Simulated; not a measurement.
The system is ThAs.

```
Th As
1.0
     0.00000    2.98600    2.98600
     2.98600    0.00000    2.98600
     2.98600    2.98600    0.00000
Th As
1 1
Direct
  0.00000 0.00000 0.00000
  0.50000 0.50000 0.50000
```

Base run:

```yaml
Program: an electronic-structure code
Functional: PBEsol
Potentials_or_basis: built-in PAW
Cutoff: "420 eV (not typed: the program's choice for these potentials)"
k_mesh: 8 × 8 × 8
Occupations: fermi-dirac, width 0.05 eV
Spin: no spin polarisation
Hubbard_terms: Th f U = 3 eV
```

Its results: band gap on the k mesh none (metal or under the smearing width); pressure 0.1 GPa.

The run is repeated on the same cell with these changes: hubbard terms from Th f U = 3 eV to Th f U = 2 eV. What comes out?

Band gap on the k mesh none (metal or under the smearing width); pressure -0.4 GPa.

Caveats: the magnetic or orbital state may not be the lowest; spin-orbit coupling is left out, which moves the levels of the heavy elements; U without spin polarisation on a metal has little footing; the PAW data sets come from PBE, with cores solved anew for the run's functional, which leaves a small shift of forces and pressure; the U is typed as a test and isn't derived for this compound.

Time and hardware: of two timed runs behind this (inputs of 2 atoms), the shorter needed 4.5 s of wall time and the longer 4.6 s, on 2 threads of AMD EPYC 7R43 (Zen 3). Launch command: `dft run input.yaml --threads 2 --pin off --max-ram 5632MiB --backend cpu --events-out ev --progress --plain --runs-dir out`. The hosts were shared, so the times are rough. The program was a development build.
